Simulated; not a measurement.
# GeS2: the cost of one run

Method: DFT PBE+D3(BJ), scalar-relativistic, plane waves, PAW.

2 further runs of the same task are left out: 2 set aside as unsound or not needed.

### Step 1. The starting structure

It takes space group P4_2/nmc (No. 137, tetragonal). Conventional cell: a = 3.486 Å, b = 3.486 Å, c = 10.843 Å, α = 90.00°, β = 90.00°, γ = 90.00°. Around Ge (site symmetry -4m2) lie 4 S at 2.25 Å. S (site symmetry 2mm) is surrounded by 2 Ge at 2.25 Å.

Structure file:

```
CELL_PARAMETERS angstrom
3.48580 0.00000 0.00000
0.00000 3.48580 0.00000
0.00000 0.00000 10.84329
ATOMIC_POSITIONS crystal
Ge 0.00000 0.00000 0.50000
Ge 0.50000 0.50000 0.00000
S 0.00000 0.50000 0.86866
S 0.00000 0.50000 0.36866
S 0.50000 0.00000 0.63134
S 0.50000 0.00000 0.13134
```

It goes back to an entry of the Materials Project, which need not be the stable form.

It is the result of an earlier relaxation at this level (volume 21.96 Å³/atom; gap on the mesh: 1.05 eV).

### Step 2. Bands, states and charges

input.yaml reads:

```yaml
crystal:
  lattice:
    - [3.485796197, 0.0, 0.0]
    - [0.0, 3.485796197, 0.0]
    - [0.0, 0.0, 10.8432918955]
  atoms:
    - { symbol: Ge, position: [0.0, 0.0, 0.5] }
    - { symbol: Ge, position: [0.5, 0.5, 0.0] }
    - { symbol: S, position: [0.0, 0.5, 0.868658074] }
    - { symbol: S, position: [0.0, 0.5, 0.368658074] }
    - { symbol: S, position: [0.5, 0.0, 0.631341926] }
    - { symbol: S, position: [0.5, 0.0, 0.131341926] }
basis:
  ecutwfc: 420
kpoints:
  mp_grid: { grid: [8, 8, 4] }
  band_path:
    path:
      - [[0.0, 0.0, 0.0], [0.0, 0.5, 0.0], [0.5, 0.5, 0.0], [0.0, 0.0, 0.0], [0.0, 0.0, 0.5], [0.0, 0.5, 0.5], [0.5, 0.5, 0.5], [0.0, 0.0, 0.5]]
      - [[0.0, 0.5, 0.0], [0.0, 0.5, 0.5]]
      - [[0.5, 0.5, 0.0], [0.5, 0.5, 0.5]]
    npoints: 14
hamiltonian:
  xc: pbe
  dispersion: d3bj
scf:
  occupations: { method: gaussian, width: 0.02 }
  n_extra_bands: 15
output:
  forces: true
  stress: true
  eigenvalues: true
  populations: true
  dos: { projected: true, de: 0.02, nscf_kmesh: { grid: [12, 12, 6] } }
  bader: true
  write_density: true
  write_potential: true
  elf: true
  volumetric_format: npy
```

Command:

```
$ dft run input.yaml --threads 1 --pin off --max-ram 2560MiB --backend cpu --events-out ev --progress --plain --runs-dir out
```

Q: Estimate wall time and peak memory on 1 thread of Intel Xeon Platinum 8259CL at 2.50GHz (Skylake/Cascade Lake), shared host.

About 2.1 min, with a peak of 0.69 GiB.
